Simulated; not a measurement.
The cell is the one relaxed in the Materials Project (mp-527), not relaxed further here; entries there can be hypothetical. The listed cell was then made from it by scaling, straining or moving an atom.

BaCd: DFT, PBEsol, PAW with the program's default frozen-core files, scalar-relativistic. What sets it apart from a plain run of this crystal: volume scaled by 1.06.

Command: `dft run input.yaml --threads 1 --pin off --max-ram 2048MiB --backend cpu --events-out ev --progress --plain --runs-dir out` The run took about 4.6 s on 1 thread of a shared machine.

```yaml
crystal:
  lattice:
    - [4.3353665992, 0.0, 0.0]
    - [0.0, 4.3353665992, 0.0]
    - [0.0, 0.0, 4.3353665992]
  atoms:
    - { symbol: Ba, position: [0.0, 0.0, 0.0] }
    - { symbol: Cd, position: [0.5, 0.5, 0.5] }
kpoints:
  mp_grid: { grid: [9, 9, 9] }
scf:
  occupations: { method: fermi_dirac, width: 0.08 }
hamiltonian:
  xc: pbesol
  pseudopotentials: { kind: paw }
output:
  forces: true
  stress: true
  eigenvalues: true
  efg: { contact_densities: true }
```

Output (standing set-up lines are left out):

```
Crystal: 2 atoms, lattice volume = 81.485 Å³
Basis set: ecut = 420 eV, 1575 PW (Γ), exchange–correlation on 60×60×60 points (8 copies of the dense FFT grid, shifted against one another)
SCF iter   1: F=—  HF=-14047.224291 eV  |F-HF|=—  |Δ(HF+E_count)|=         —  Δρ=2.22e-3  dr2=2.84e-3  ethr=1.77e-3  ⟨swp⟩=7.3  Hψ=3736  notcnv=0
preconditioner: auto → Kerker (q_TF=auto, 2.310 Å⁻¹)  [metal: Δε(μ)=0.101 eV  Ē_g=10.620 eV  σ=0.080 eV  W_gap=0.28  n_scr=18 (ndim 8)  ℏωp=18.4 eV  f_vac=0.000  D(μ)=1.41/eV (n_scr^D=6)]
SCF iter   2: F=—  HF=-14047.223892 eV  |F-HF|=—  |Δ(HF+E_count)|=   3.99e-4  Δρ=8.33e-4  dr2=5.12e-4  ethr=9.47e-6  ⟨swp⟩=2.1  Hψ=1446  notcnv=0
SCF iter   3: F=—  HF=-14047.223786 eV  |F-HF|=—  |Δ(HF+E_count)|=   1.06e-4  Δρ=3.20e-4  dr2=1.37e-4  ethr=1.71e-6  ⟨swp⟩=1.7  Hψ=739  notcnv=0
SCF iter   4: F=—  HF=-14047.223744 eV  |F-HF|=—  |Δ(HF+E_count)|=   4.22e-5  Δρ=7.21e-5  dr2=8.52e-6  ethr=4.58e-7  ⟨swp⟩=2.1  Hψ=833  notcnv=0
SCF iter   5: F=—  HF=-14047.223745 eV  |F-HF|=—  |Δ(HF+E_count)|=   9.32e-7  Δρ=1.75e-5  dr2=1.96e-7  ethr=2.84e-8  ⟨swp⟩=2.0  Hψ=1169  notcnv=0
SCF iter   6: F=-14047.223745 eV  HF=-14047.223745 eV  |F-HF|=2.54e-9  |Δ(HF+E_count)|=   3.17e-8  Δρ=3.78e-6  dr2=1.30e-8  ethr=3.33e-10  ⟨swp⟩=6.8  Hψ=3349  notcnv=0
SCF 1 converged in 6 iterations: F = -14047.223745 eV  dr2 = 1.30e-8
  greatest PAW one-centre occupation: 1.000 electrons in one spin orbital (limit 2), on the Cd atom at site 1 (counted from 0), in its partial waves of l = 0
SCF converged after 6 iterations
Free energy (F): -14047.223745 eV
Harris-Foulkes:  -14047.223745 eV  (|F-HF|=2.54e-9)
Internal energy: -14047.192624 eV  (E = F + TS)
E sigma→0 (E₀):  -14047.208185 eV
Entropy (-TS):   -0.031120 eV (-15.560 meV/atom)
Fermi energy:    8.047726 eV
--- Per-component energies (eV) ---
  E_band       = -576.267446
  E_kinetic    = 671.409257
  E_local      = -4447.980205  (includes V_loc(G=0)·N_el)
  E_nonlocal   = 92.904435
  E_hartree    = 2018.477584
  E_xc         = -340.738812
  E_vxc        = -354.535691  (∫ρ·V_xc dr)
  E_paw        = -9153.066430  (= ΣΔE_a)
  E_vpaw       = -575.016407  (= ΣTr[D̂ρ^β])
  E_aug_tail   = 0.000010  (compensation charges beyond the density's cutoff)
  E_ewald      = -2888.691856
  E_core_change = 0.493393  (= ΣΔE_core)
  E_smearing   = -0.031120  (= −TS)
  E_closure    = 0.000000  (closes the sum)
  Σ components = -14047.223745   (vs F -14047.223745, Δ=0.00e0)
--- Forces (eV/Å), atoms counted from 1 ---
  atom   1  Ba    -0.00000000     0.00000000     0.00000000
  atom   2  Cd     0.00000000     0.00000000     0.00000000
  max |Σ_I F_I| component: 5.73e-29 eV/Å
--- Stress (GPa, compression-positive) ---
       -2.414063      -0.000000       0.000000
        0.000000      -2.414063       0.000000
        0.000000       0.000000      -2.414063
  P = ⅓ Tr σ = -2.4141 GPa (-24.141 kbar)
--- PAW observables at the nuclei: V_zz in 10²¹ V/m², potentials from the cell's mean, atoms counted from 1 ---
  atom   1  Ba V_zz =    -0.000000   η = 0.0000   by run symmetry: forbidden
            electrostatic potential = -9621.226765 V   contact ρ = 2062665.746684 e/Å³
  atom   2  Cd V_zz =    -0.000000   η = 0.0000   by run symmetry: forbidden
            electrostatic potential = -7704.647788 V   contact ρ = 1034458.082885 e/Å³
--- Band table (eV; the first three rows and the last of 35) ---
  k-point 0: bands = ["-94.4467", "-55.5223", "-55.5223", "-55.5223", "-20.4598", "-5.4919", "-5.4919", "-5.4919", "-0.4432", "-0.4432", "-0.3744", "-0.3744", "-0.3744", "3.0677", "8.7076", "8.7076", "11.3664", "11.3664", "11.3664"]
  k-point 1: bands = ["-94.4467", "-55.5224", "-55.5223", "-55.5223", "-20.4574", "-5.5381", "-5.4887", "-5.4887", "-0.4417", "-0.4310", "-0.3746", "-0.3746", "-0.3737", "3.2010", "8.6526", "8.7461", "10.9486", "10.9486", "10.9801"]
  k-point 2: bands = ["-94.4467", "-55.5224", "-55.5223", "-55.5223", "-20.4512", "-5.6517", "-5.4808", "-5.4808", "-0.4377", "-0.4000", "-0.3750", "-0.3750", "-0.3719", "3.5788", "8.1583", "8.8504", "10.3494", "10.3494", "10.9165"]
  k-point 34: bands = ["-94.4466", "-55.5224", "-55.5224", "-55.5224", "-20.4013", "-5.7500", "-5.7497", "-5.7497", "-0.3905", "-0.3834", "-0.3834", "-0.2944", "-0.2944", "6.0453", "7.1750", "7.1750", "7.7270", "12.2250", "12.2646"]
```
